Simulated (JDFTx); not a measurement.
B2W, 3 atoms in the cell. Symmetry: P6/mmm, No. 191, hexagonal system. The conventional cell has a = 3.020 Å, b = 3.020 Å, c = 3.050 Å, α = 90.00°, β = 90.00°, γ = 120.00°. Around W (site symmetry 6/mmm) lie 12 B at 2.32 Å. B (site symmetry -6m2) is surrounded by 3 B at 1.74 Å. 

| Property | Result |
| --- | --- |
| Program | JDFTx 1.7.0 (patched build) |
| Task | single point |
| Functional | PBE |
| Potentials or basis | PseudoDojo-SR-PBE-0.5-standard |
| Cutoff | 1034 eV |
| Density cutoff | 8272 eV |
| k mesh | 10 × 10 × 9 |
| Occupations | fermi-dirac, width 0.05 eV |
| Spin | no spin polarisation |
| Bands | 16 |
| Density cutoff over wavefunction cutoff | 8 |
| Max SCF steps | 100 |
| SCF threshold on the energy | 1e-09 Ha |
| Solver of the electrons | scf |
| Further solve for the empty bands | yes |

Potentials or basis: PseudoDojo-SR-PBE-0.5-standard.

Command:

```console
$ jdftx -c 1 -i B2W.in -o B2W.out
```

Hardware: 1 thread of Arm Neoverse V2 (shared host).

Question: Estimate the wall time of this run.

Answer: Run time: 65 s on 1 thread of Arm Neoverse V2, on a shared host, peak memory 0.17 GiB. Counts: scf iterations 13, bands 16, k points 70, plane waves 1818.
